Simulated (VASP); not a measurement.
Runs of VASP 6.6.1 on GeSe. All rows change the cell; the cell of one of them follows. The structure is monoclinic, space group C2 (No. 5). The conventional cell has a = 6.598 Å, b = 3.855 Å, c = 3.869 Å, α = 90.00°, β = 122.54°, γ = 90.00°. Ge (site symmetry 2) is surrounded by 6 Se at 2.65 to 2.81 Å. Se (site symmetry 2) is surrounded by 6 Ge at 2.65 to 2.81 Å. The cell comes from a database or a generator and needn't be the stable form of this composition.

```tsv
cell	k mesh	gap on the mesh (eV)	pressure (GPa)	largest force (eV/Å)
strained and moved within a subgroup	12 × 12 × 12	none	6.6	(a)
strained and moved within a subgroup	14 × 14 × 14	0.19	-4.1	-
strained and moved within the space group	14 × 14 × 14	(b)	(c)	-
one atom moved	12 × 12 × 12	0.20	1.4	0.04
```

Alike in all rows: task single point; level PBE; potentials or basis VASP PAW PBE potentials, release 64 (Ge_d, Se); no spin polarisation; cutoff (eV) 520; smearing gaussian 0.1 eV.

**Question.** Fill in the values left out.

**Answer.** (a) 0.03; (b) 0.32; (c) 5.3.

A k mesh can miss the band edges, and the runs leave out spin-orbit coupling on Ge, Se.

A gap of «none» marks a metal or a gap under the smearing width.

Run times: 4 timed runs behind this (PBE single point; inputs of 2 atoms) took 40 s to 2.7 min of wall time each, on one MPI rank of AMD EPYC 9R45 (Zen 5). Launch command: `mpirun -np 1 vasp_std > vasp.out`. The hosts were shared, so the times are rough.
